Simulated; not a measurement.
**SrC2: pressure coefficient of the gap from its deformation potential**

Method: DFT PBEsol, scalar-relativistic, plane waves, PAW. Cutoff 420 eV, mesh 10×10×10 in the first runs.

The relaxed cell is I4/mmm with a = 4.050 Å, c = 6.744 Å. An equation of state gives B0 = 51.4 GPa at V0 = 18.438 Å³/atom, and gaps on the k mesh of 1.305 eV at 17.884 Å³/atom, 1.417 eV at 18.437 Å³/atom, 1.522 eV at 18.991 Å³/atom.

Task: Predict dE_g/dP at zero pressure, and compare with cells relaxed under pressure.

Result: A parabola in ln V through the three points has the slope a = dE_g/d ln V = 3.61 eV at V0. Since dP = −B d ln V, dE_g/dP = −a/B = -70.2 meV/GPa. Separate runs under pressure gave gaps (over the zone) of 1.486 eV at -0.98 GPa, 1.415 eV at 0.00 GPa, 1.348 eV at 1.00 GPa, a slope of -69.8 meV/GPa at zero. The two routes agree within 0.4 meV/GPa. Compression narrows this gap. Pressure coefficients of semilocal functionals are as a rule better than their gaps.

Cost: 18 of the runs behind this (inputs of 3 atoms) needed 5.5 to 81 s of wall time each (median 19 s), on one thread of various Arm Neoverse and Intel Xeon processors. The hosts were shared, so the times are rough. The program was a development build.
